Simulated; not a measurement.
A crystal relaxed with r2SCAN in a plane-wave code has space group I-42m (No. 121) and a = 5.980 Å, c = 11.900 Å.

```csv
atom,site,x,y,z
Zn,2a,0.0000,0.0000,0.0000
Si,2b,0.5000,0.5000,0.0000
Cu,4d,0.0000,0.5000,0.2500
Xx,8i,0.7418,0.2582,0.1295
```

r2SCAN gives an indirect gap of 0.50 eV, from Γ to X; the least direct gap is 0.58 eV at Γ. The HSE06 gap is indirect, 1.02 eV (Γ to X), below the direct gap of 1.11 eV at Γ. Meshes: r2SCAN 6×6×6, HSE06 4×4×4.

**Question.** Which element is Xx?
A. S
B. Te
C. Se
D. O

**Answer.** B. Xx is Te: an 8-atom cell of ZnCu2SiTe4 (I-42m) from a materials database. Zn is surrounded by 4 Te at 2.67 Å; Si is surrounded by 4 Te at 2.56 Å; Cu is surrounded by 4 Te at 2.56 Å; Te is surrounded by 2 Cu at 2.56 Å and 1 Si at 2.56 Å and 1 Zn at 2.67 Å.

No spin polarisation and no zero-point or thermal motion.

Spin-orbit coupling is left out, which matters wherever the heavy atoms make up the band edges.

Timing: 6 timed runs behind this (inputs of 8 atoms) took 13 s to 3.2 min of wall time each (median 37 s), on 4 threads of Intel Xeon 6975P-C (Granite Rapids). The hosts were shared, so the times are rough. The program was a development build.
